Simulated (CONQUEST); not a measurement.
SnS:

```xyz
8
Lattice="3.9870 0.0000 0.0000 0.0000 4.3340 0.0000 0.0000 0.0000 11.2000" Properties=species:S:1:pos:R:3 pbc="T T T"
Sn    2.9903    3.8148    9.8627
Sn    0.9968    1.6478    6.9373
Sn    2.9903    2.6862    4.2627
Sn    0.9968    0.5192    1.3373
S     2.9903    2.2567    1.6710
S     0.9968    0.0897    3.9290
S     2.9903    4.2443    7.2710
S     0.9968    2.0773    9.5290
```

| Item | Value |
| --- | --- |
| Program | CONQUEST 1.3 |
| Task | single point |
| Functional | PBE |
| Potentials or basis | PseudoDojo NC PBE, DZP, grid cutoff 120 Ha |
| k mesh | 7 × 6 × 3 |
| Occupations | fermi-dirac, width 0.05 eV |
| Spin | no spin polarisation |

On this cell: pressure 3.3 GPa; largest force 0.326 eV/Å; band gap on the k mesh 0.98 eV, indirect (least direct gap 1.03 eV).

The same run follows on a disturbed copy (atoms moved at random, drawn with an rms of 0.05 Å):

```xyz
8
Lattice="3.9870 0.0000 0.0000 0.0000 4.3340 0.0000 0.0000 0.0000 11.2000" Properties=species:S:1:pos:R:3 pbc="T T T"
Sn    2.9920    3.7861    9.8261
Sn    1.0199    1.6405    6.9326
Sn    2.9746    2.7168    4.2721
Sn    1.0058    0.4986    1.3431
S     2.9579    2.2830    1.7082
S     0.9769    0.0696    3.8696
S     2.9502    4.1932    7.2546
S     1.0391    2.0838    9.5897
```

Q: What does the disturbed cell give?

A: The energy moves by +9.5 meV/atom; pressure 3.7 GPa; largest force 0.813 eV/Å; band gap on the k mesh 0.94 eV, indirect (least direct gap 1.03 eV).

Forces in eV/Å, atoms in the order of the input:
```
Sn   0.136  0.412  0.534
Sn  -0.151  0.093 -0.018
Sn   0.003 -0.347  0.257
Sn  -0.096  0.008 -0.643
S    0.123 -0.007 -0.345
S   -0.012  0.357  0.730
S    0.224 -0.034 -0.336
S   -0.236 -0.479 -0.170
```

Stress tensor (GPa, compression positive):
```
 3.68  0.17 -0.05
 0.17  3.04 -0.14
-0.05 -0.14  4.33
```

Caveats: spin-orbit coupling is left out, which moves the levels of the heavy elements; an odd mesh through Γ misses points on the zone boundary, where band edges often lie; the basis of atomic orbitals isn't converged, which shifts pressures, moduli and gaps.

Cost: of two timed runs behind this (PBE single point), the shorter took 68 s of wall time and the longer 92 s, on one thread of Intel Xeon 6975P-C (Granite Rapids). Launch command: `Conquest`. The hosts were shared with other jobs, which can slow a run.
